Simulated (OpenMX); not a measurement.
# Ta (Im-3m) in OpenMX: reference runs

How does Ta come out in PBE? The cell is run as given and disturbed.

Everything below comes from runs of OpenMX 3.8.5. Logs are shortened: lines on timing, memory, paths and dates and some standing lists are left out, and cuts for length are marked.

## 1. Starting point

The structure is cubic, space group Im-3m (No. 229). The conventional cell has a = 3.303 Å, b = 3.303 Å, c = 3.303 Å, α = 90.00°, β = 90.00°, γ = 90.00°. Around Ta (site symmetry m-3m) lie 8 Ta at 2.86 Å.

## 2. Single point, PBE

Ta.dat reads:

```
System.CurrrentDirectory             ./
System.Name                          Ta
DATA.PATH                            ./DFT_DATA13
level.of.stdout                      1
level.of.fileout                     0
Species.Number                       1
<Definition.of.Atomic.Species
  Ta  Ta7.0-s3p2d2f1         Ta_PBE13
Definition.of.Atomic.Species>

Atoms.Number                         1
Atoms.SpeciesAndCoordinates.Unit     FRAC
<Atoms.SpeciesAndCoordinates
    1  Ta    0.0000000000    0.0000000000    0.0000000000   6.500  6.500
Atoms.SpeciesAndCoordinates>

Atoms.UnitVectors.Unit               Ang
<Atoms.UnitVectors
    -1.6512800000    1.6512800000    1.6512800000
     1.6512800000   -1.6512800000    1.6512800000
     1.6512800000    1.6512800000   -1.6512800000
Atoms.UnitVectors>

scf.XcType                           GGA-PBE
scf.SpinPolarization                 off
scf.ElectronicTemperature            580.226
scf.energycutoff                     400.0
scf.maxIter                          100
scf.EigenvalueSolver                 band
scf.Kgrid                            11 11 11
scf.Mixing.Type                      rmm-diisk
scf.Init.Mixing.Weight               0.05
scf.Min.Mixing.Weight                0.001
scf.Max.Mixing.Weight                0.3
scf.Mixing.History                   25
scf.Mixing.StartPulay                8
scf.criterion                        1.0e-8
scf.stress.tensor                    on
MD.Type                              nomd
```

Potentials or basis: OpenMX 2013 PBE set, Ta7.0-s3p2d2f1, grid cutoff 400 Ry.

Command:

```sh
> openmx Ta.dat -nt 1 > Ta.std
```

Ta.out:

```text
Required cutoff energy (Ryd) for 3D-grids = 400.0000
      Used cutoff energy (Ryd) for 3D-grids = 397.3257, 397.3257, 397.3257
  Num. of grids of a-, b-, and c-axes = 28, 28, 28

  Num.Grid1.    28
  Num.Grid2.    28
  Num.Grid3.    28

  Cell_Volume =    121.539840243511 (Bohr^3)
  GridVol     =      0.005536618087 (Bohr^3)
  Cell vectors (bohr) of the grid cell (gtv)
    gtv_a = -0.111445240372,  0.111445240372,  0.111445240372
    gtv_b =  0.111445240372, -0.111445240372,  0.111445240372
    gtv_c =  0.111445240372,  0.111445240372, -0.111445240372
    |gtv_a| =  0.193028818586
    |gtv_b| =  0.193028818586
    |gtv_c| =  0.193028818586

***********************************************************

***********************************************************
                  SCF history at MD= 1
***********************************************************

   SCF=   1  NormRD=  1.000000000000  Uele= -15.679265033140
   SCF=   2  NormRD=  0.394859321698  Uele= -15.696061971497
   SCF=   3  NormRD=  0.368820402244  Uele= -15.713387359197
   SCF=   4  NormRD=  0.246675894558  Uele= -15.793897423059
   SCF=   5  NormRD=  0.167043212878  Uele= -15.841321476871
   SCF=   6  NormRD=  0.114340243104  Uele= -15.869223040099
   SCF=   7  NormRD=  0.078931145773  Uele= -15.885646896766
   SCF=   8  NormRD=  0.054831222078  Uele= -15.895330349906
   SCF=   9  NormRD=  0.002123652584  Uele= -15.910333995258
   SCF=  10  NormRD=  0.000156211956  Uele= -15.909550801177
   SCF=  11  NormRD=  0.000003831590  Uele= -15.909553555335
   SCF=  12  NormRD=  0.000000463827  Uele= -15.909550680967
   SCF=  13  NormRD=  0.000000137590  Uele= -15.909550875062
   SCF=  14  NormRD=  0.000000031165  Uele= -15.909550949409
   SCF=  15  NormRD=  0.000000000267  Uele= -15.909550971158
   SCF=  16  NormRD=  0.000000000008  Uele= -15.909550970978

***********************************************************
        Total energy (Hartree) at MD = 1
***********************************************************

  Uele.        -15.909550970978

  Ukin.         17.951802937811
  UH0.        -959.362653118936
  UH1.           0.004746175824
  Una.         -26.270144726877
  Unl.           3.088491356420
  Uxc0.         -9.497691057746
  Uxc1.         -9.497691057746
  Ucore.       914.728871845809
  Uhub.          0.000000000000
  Ucs.           0.000000000000
  Uzs.           0.000000000000
  Uzo.           0.000000000000
  Uef.           0.000000000000
  UvdW           0.000000000000
  Utot.        -68.854267645439

  Note:
[... 19 lines left out ...]
  (see also PRB 72, 045121(2005) for the energy contributions)

  Chemical potential (Hartree)      -0.239528340844

***********************************************************
           Eigenvalues (Hartree) of SCF KS-eq.
***********************************************************

   Chemical Potential (Hatree) =  -0.23952834084419
   Number of States            =  13.00000000000006
   Eigenvalues
              Up-spin           Down-spin

   kloop=0
   k1=  -0.45454 k2=  -0.45455 k3=  -0.45454

    1   -2.68458602001243  -2.68458602001243
    2   -1.50419275133898  -1.50419275133898
    3   -1.50419265120753  -1.50419265120753
    4   -1.49962707630385  -1.49962707630385
    5   -0.36450812076889  -0.36450812076889
    6   -0.36450802385475  -0.36450802385475
    7   -0.10448558915732  -0.10448558915732
    8   -0.02107829106021  -0.02107829106021
    9   -0.02107613396149  -0.02107613396149
   10    0.11608288845566   0.11608288845566
   11    0.11608558289144   0.11608558289144
   12    0.12759565678388   0.12759565678388
   13    0.58442025898117   0.58442025898117
   14    0.61328652361911   0.61328652361911
   [... 12 higher levels ...]

   kloop=1
   k1=  -0.45454 k2=  -0.45455 k3=  -0.36363

    1   -2.68555195310257  -2.68555195310257
    2   -1.50652073555515  -1.50652073555515
    3   -1.50139281368299  -1.50139281368299
    4   -1.49301604312878  -1.49301604312878
    5   -0.34660075921427  -0.34660075921427
    6   -0.33783193778781  -0.33783193778781
    7   -0.18945281691653  -0.18945281691653
    8   -0.09510568749259  -0.09510568749259
    9   -0.01398312035796  -0.01398312035796
   10    0.11045020862368   0.11045020862368
   11    0.14140514790160   0.14140514790160
   12    0.20597104054035   0.20597104054035
   13    0.51471367009530   0.51471367009530
   14    0.54363920206885   0.54363920206885
   [... 12 higher levels ...]

   [... 663 further k-points ...]

   kloop=665
   k1=   0.00000 k2=  -0.00000 k3=   0.00000

    1   -2.69159388475579  -2.69159388475579
    2   -1.47497698972764  -1.47497698972764
    3   -1.47497696145717  -1.47497696145717
    4   -1.47492342895901  -1.47492342895901
    5   -0.52616524189229  -0.52616524189229
    6   -0.20942917044068  -0.20942917044068
    7   -0.20800253768798  -0.20800253768798
    8   -0.20800249514999  -0.20800249514999
    9   -0.08691871946097  -0.08691871946097
   10   -0.08691870927846  -0.08691870927846
   11    0.27212627287648   0.27212627287648
   12    0.27216059905253   0.27216059905253
   13    0.27216064328118   0.27216064328118
   14    0.84861593232456   0.84861593232456
   [... 12 higher levels ...]

***********************************************************
                   Mulliken populations
***********************************************************

  Total spin moment (muB)   0.000000000

                    Up spin      Down spin     Sum           Diff
      1   Ta      6.500000000  6.500000000  13.000000000   0.000000000

 Sum of MulP: up   =     6.50000 down          =     6.50000
              total=    13.00000 ideal(neutral)=    13.00000

  Decomposed Mulliken populations

    1   Ta          Up spin      Down spin     Sum           Diff
            multiple
  s           0    1.003504321  1.003504321   2.007008642   0.000000000
   sum over m      1.003504321  1.003504321   2.007008642   0.000000000
  s           1    0.380194135  0.380194135   0.760388269   0.000000000
   sum over m      0.380194135  0.380194135   0.760388269   0.000000000
  s           2   -0.009464055 -0.009464055  -0.018928110   0.000000000
   sum over m     -0.009464055 -0.009464055  -0.018928110   0.000000000
   sum over m+mul  1.374234401  1.374234401   2.748468802   0.000000000
  px          0    0.995820212  0.995820212   1.991640424   0.000000000
  py          0    0.995820212  0.995820212   1.991640423   0.000000000
  pz          0    0.995820212  0.995820212   1.991640424   0.000000000
   sum over m      2.987460636  2.987460636   5.974921272   0.000000000
  px          1    0.113970735  0.113970735   0.227941470   0.000000000
  py          1    0.113970715  0.113970715   0.227941429   0.000000000
  pz          1    0.113970703  0.113970703   0.227941407   0.000000000
   sum over m      0.341912153  0.341912153   0.683824306   0.000000000
   sum over m+mul  3.329372789  3.329372789   6.658745578   0.000000000
  d3z^2-r^2   0    0.317948157  0.317948157   0.635896315   0.000000000
  dx^2-y^2    0    0.317948128  0.317948128   0.635896255   0.000000000
  dxy         0    0.373201505  0.373201505   0.746403010   0.000000000
  dxz         0    0.373201439  0.373201439   0.746402879   0.000000000
  dyz         0    0.373201448  0.373201448   0.746402896   0.000000000
   sum over m      1.755500678  1.755500678   3.511001355   0.000000000
  d3z^2-r^2   1   -0.022981273 -0.022981273  -0.045962547   0.000000000
  dx^2-y^2    1   -0.022981376 -0.022981376  -0.045962751   0.000000000
  dxy         1   -0.016202721 -0.016202721  -0.032405443   0.000000000
  dxz         1   -0.016202739 -0.016202739  -0.032405477   0.000000000
  dyz         1   -0.016202742 -0.016202742  -0.032405485   0.000000000
   sum over m     -0.094570851 -0.094570851  -0.189141703   0.000000000
   sum over m+mul  1.660929826  1.660929826   3.321859653   0.000000000
  f5z^2-3r^2  0    0.011415879  0.011415879   0.022831758   0.000000000
  f5xz^2-xr^2 0    0.023728324  0.023728324   0.047456647   0.000000000
  f5yz^2-yr^2 0    0.023728335  0.023728335   0.047456670   0.000000000
  fzx^2-zy^2  0    0.031115794  0.031115794   0.062231588   0.000000000
  fxyz        0    0.007867977  0.007867977   0.015735953   0.000000000
  fx^3-3*xy^2 0    0.018803336  0.018803336   0.037606673   0.000000000
  f3yx^2-y^3  0    0.018803339  0.018803339   0.037606679   0.000000000
   sum over m      0.135462984  0.135462984   0.270925968   0.000000000
   sum over m+mul  0.135462984  0.135462984   0.270925968   0.000000000

***********************************************************
       xyz-coordinates (Ang) and forces (Hartree/Bohr)
***********************************************************

<coordinates.forces
  1
    1    Ta     0.00000   0.00000   0.00000  -0.000000000000  0.000000000000 -0.000000000000
coordinates.forces>

***********************************************************
       Fractional coordinates of the final structure
***********************************************************

     1     Ta     0.00000000000000   0.00000000000000   0.00000000000000
```

Run time: 70 s. Hardware: 1 thread of Arm Neoverse V2, shared host; peak memory 0.55 GiB.

What came out:

```yaml
Free_energy: -1873.6297 eV
Pressure: 2.3 GPa
Band_gap_on_the_k_mesh: none (metal or under the smearing width)
```

Caveat: the basis of atomic orbitals isn't converged, which shifts pressures, moduli and gaps.

## 3. Single point, PBE (cell strained at random at fixed volume)

Edit Ta.dat of step 2 so:

```diff
@@ -13,3 +13,3 @@
 <Atoms.SpeciesAndCoordinates
-    1  Ta    0.0000000000    0.0000000000    0.0000000000   6.500  6.500
+    1  Ta    0.0019110000   -0.0235750000   -0.0041030000   6.500  6.500
 Atoms.SpeciesAndCoordinates>
@@ -18,5 +18,5 @@
 <Atoms.UnitVectors
-    -1.6512800000    1.6512800000    1.6512800000
-     1.6512800000   -1.6512800000    1.6512800000
-     1.6512800000    1.6512800000   -1.6512800000
+    -1.6207340000    1.6546480000    1.6292400000
+     1.6978010000   -1.6261700000    1.6778290000
+     1.6224360000    1.6278720000   -1.6007620000
 Atoms.UnitVectors>
```

Potentials or basis: OpenMX 2013 PBE set, Ta7.0-s3p2d2f1, grid cutoff 400 Ry.

Command:

```sh
> openmx Ta.dat -nt 1 > Ta.std
```

Ta.out:

```text
Required cutoff energy (Ryd) for 3D-grids = 400.0000
      Used cutoff energy (Ryd) for 3D-grids = 392.7331, 376.9846, 397.8432
  Num. of grids of a-, b-, and c-axes = 28, 28, 28

  Num.Grid1.    28
  Num.Grid2.    28
  Num.Grid3.    28

  Cell_Volume =    121.539869770242 (Bohr^3)
  GridVol     =      0.005536619432 (Bohr^3)
  Cell vectors (bohr) of the grid cell (gtv)
    gtv_a = -0.109383684299,  0.111672547413,  0.109957756058
    gtv_b =  0.114584952612, -0.109750561102,  0.113237038060
    gtv_c =  0.109498552643,  0.109865429446, -0.108035769747
    |gtv_a| =  0.191118435411
    |gtv_b| =  0.194929535515
    |gtv_c| =  0.189029291813

***********************************************************

***********************************************************
                  SCF history at MD= 1
***********************************************************

   SCF=   1  NormRD=  1.000000000000  Uele= -15.682077624215
   SCF=   2  NormRD=  0.396564323744  Uele= -15.698690534621
   SCF=   3  NormRD=  0.370458949482  Uele= -15.715779055272
   SCF=   4  NormRD=  0.248291198239  Uele= -15.795069496172
   SCF=   5  NormRD=  0.168491814333  Uele= -15.841917224075
   SCF=   6  NormRD=  0.115537912101  Uele= -15.869590375952
   SCF=   7  NormRD=  0.079874098362  Uele= -15.885952676130
   SCF=   8  NormRD=  0.055553566729  Uele= -15.895645366091
   SCF=   9  NormRD=  0.002163840022  Uele= -15.910844175073
   SCF=  10  NormRD=  0.000159188967  Uele= -15.910063774430
   SCF=  11  NormRD=  0.000020051159  Uele= -15.910060487496
   SCF=  12  NormRD=  0.000001030018  Uele= -15.910059997137
   SCF=  13  NormRD=  0.000000182581  Uele= -15.910059562423
   SCF=  14  NormRD=  0.000000010775  Uele= -15.910059521588
   SCF=  15  NormRD=  0.000000002585  Uele= -15.910059523203

***********************************************************
        Total energy (Hartree) at MD = 1
***********************************************************

  Uele.        -15.910059523203

  Ukin.         17.955266075051
  UH0.        -911.418691078195
  UH1.           0.004757172304
  Una.         -26.275648954302
  Unl.           3.088608158679
  Uxc0.         -9.498046031706
  Uxc1.         -9.498046031706
  Ucore.       866.788225542337
  Uhub.          0.000000000000
  Ucs.           0.000000000000
  Uzs.           0.000000000000
  Uzo.           0.000000000000
  Uef.           0.000000000000
  UvdW           0.000000000000
  Utot.        -68.853575147538

  Note:
[... 19 lines left out ...]
  (see also PRB 72, 045121(2005) for the energy contributions)

  Chemical potential (Hartree)      -0.239150867594

***********************************************************
           Eigenvalues (Hartree) of SCF KS-eq.
***********************************************************

   Chemical Potential (Hatree) =  -0.23915086759373
   Number of States            =  13.00000000000001
   Eigenvalues
              Up-spin           Down-spin

   kloop=0
   k1=  -0.45454 k2=  -0.45455 k3=  -0.45454

    1   -2.68440325660344  -2.68440325660344
    2   -1.50726714658794  -1.50726714658794
    3   -1.50376711273187  -1.50376711273187
    4   -1.49795117908119  -1.49795117908119
    5   -0.36556550868691  -0.36556550868691
    6   -0.36446299609623  -0.36446299609623
    7   -0.11462677672516  -0.11462677672516
    8   -0.02045096040315  -0.02045096040315
    9   -0.00919295305700  -0.00919295305700
   10    0.11421755430948   0.11421755430948
   11    0.12542886460701   0.12542886460701
   12    0.13073638157568   0.13073638157568
   13    0.56887089402138   0.56887089402138
   14    0.60819424999318   0.60819424999318
   [... 12 higher levels ...]

   kloop=1
   k1=  -0.45454 k2=  -0.45455 k3=  -0.36363

    1   -2.68532656774652  -2.68532656774652
    2   -1.50683096290349  -1.50683096290349
    3   -1.50269233493832  -1.50269233493832
    4   -1.49270946742614  -1.49270946742614
    5   -0.34616100641263  -0.34616100641263
    6   -0.33943671761576  -0.33943671761576
    7   -0.19446781997370  -0.19446781997370
    8   -0.08765883443548  -0.08765883443548
    9   -0.01218170483992  -0.01218170483992
   10    0.10845171323736   0.10845171323736
   11    0.14387978257102   0.14387978257102
   12    0.21600379948828   0.21600379948828
   13    0.51325429211361   0.51325429211361
   14    0.54222466280821   0.54222466280821
   [... 12 higher levels ...]

   [... 663 further k-points ...]

   kloop=665
   k1=   0.00000 k2=  -0.00000 k3=   0.00000

    1   -2.69161746715933  -2.69161746715933
    2   -1.47743579512281  -1.47743579512281
    3   -1.47481873007352  -1.47481873007352
    4   -1.47238217359757  -1.47238217359757
    5   -0.52608531959235  -0.52608531959235
    6   -0.22227152166545  -0.22227152166545
    7   -0.21310102224457  -0.21310102224457
    8   -0.19272648194200  -0.19272648194200
    9   -0.08707150754917  -0.08707150754917
   10   -0.08285193199837  -0.08285193199837
   11    0.25573340238242   0.25573340238242
   12    0.27564053947348   0.27564053947348
   13    0.28600126742887   0.28600126742887
   14    0.81924981160030   0.81924981160030
   [... 12 higher levels ...]

***********************************************************
                   Mulliken populations
***********************************************************

  Total spin moment (muB)   0.000000000

                    Up spin      Down spin     Sum           Diff
      1   Ta      6.500000000  6.500000000  13.000000000   0.000000000

 Sum of MulP: up   =     6.50000 down          =     6.50000
              total=    13.00000 ideal(neutral)=    13.00000

  Decomposed Mulliken populations

    1   Ta          Up spin      Down spin     Sum           Diff
            multiple
  s           0    1.003419392  1.003419392   2.006838783   0.000000000
   sum over m      1.003419392  1.003419392   2.006838783   0.000000000
  s           1    0.379810155  0.379810155   0.759620310   0.000000000
   sum over m      0.379810155  0.379810155   0.759620310   0.000000000
  s           2   -0.009355006 -0.009355006  -0.018710012   0.000000000
   sum over m     -0.009355006 -0.009355006  -0.018710012   0.000000000
   sum over m+mul  1.373874541  1.373874541   2.747749081   0.000000000
  px          0    0.995757622  0.995757622   1.991515244   0.000000000
  py          0    0.995773894  0.995773894   1.991547788   0.000000000
  pz          0    0.995850524  0.995850524   1.991701047   0.000000000
   sum over m      2.987382040  2.987382040   5.974764080   0.000000000
  px          1    0.113565614  0.113565614   0.227131229   0.000000000
  py          1    0.113746837  0.113746837   0.227493674   0.000000000
  pz          1    0.113911597  0.113911597   0.227823194   0.000000000
   sum over m      0.341224049  0.341224049   0.682448098   0.000000000
   sum over m+mul  3.328606089  3.328606089   6.657212177   0.000000000
  d3z^2-r^2   0    0.318038588  0.318038588   0.636077176   0.000000000
  dx^2-y^2    0    0.318215331  0.318215331   0.636430662   0.000000000
  dxy         0    0.373982328  0.373982328   0.747964657   0.000000000
  dxz         0    0.374056015  0.374056015   0.748112030   0.000000000
  dyz         0    0.372406807  0.372406807   0.744813613   0.000000000
   sum over m      1.756699069  1.756699069   3.513398139   0.000000000
  d3z^2-r^2   1   -0.022919363 -0.022919363  -0.045838726   0.000000000
  dx^2-y^2    1   -0.023023266 -0.023023266  -0.046046533   0.000000000
  dxy         1   -0.016095230 -0.016095230  -0.032190459   0.000000000
  dxz         1   -0.016000427 -0.016000427  -0.032000855   0.000000000
  dyz         1   -0.016183563 -0.016183563  -0.032367125   0.000000000
   sum over m     -0.094221849 -0.094221849  -0.188443698   0.000000000
   sum over m+mul  1.662477220  1.662477220   3.324954440   0.000000000
  f5z^2-3r^2  0    0.011492062  0.011492062   0.022984123   0.000000000
  f5xz^2-xr^2 0    0.023742308  0.023742308   0.047484615   0.000000000
  f5yz^2-yr^2 0    0.023387585  0.023387585   0.046775170   0.000000000
  fzx^2-zy^2  0    0.031008595  0.031008595   0.062017189   0.000000000
  fxyz        0    0.007910798  0.007910798   0.015821596   0.000000000
  fx^3-3*xy^2 0    0.019154688  0.019154688   0.038309377   0.000000000
  f3yx^2-y^3  0    0.018346115  0.018346115   0.036692230   0.000000000
   sum over m      0.135042150  0.135042150   0.270084301   0.000000000
   sum over m+mul  0.135042150  0.135042150   0.270084301   0.000000000

***********************************************************
       xyz-coordinates (Ang) and forces (Hartree/Bohr)
***********************************************************

<coordinates.forces
  1
    1    Ta     3.27046   0.03652   0.04719  -0.000009338759 -0.000026319079  0.000068926132
coordinates.forces>

***********************************************************
       Fractional coordinates of the final structure
***********************************************************

     1     Ta     0.00191100000000   0.97642500000000   0.99589700000000
```

Wall time 63 s (1 thread of Arm Neoverse V2, shared host); peak memory 0.54 GiB.

Results:

| Quantity | Value |
| --- | --- |
| Free energy | -1873.6118 eV |
| Pressure | 2.6 GPa |
| Band gap on the k mesh | none (metal or under the smearing width) |

Caveat: the basis of atomic orbitals isn't converged, which shifts pressures, moduli and gaps.
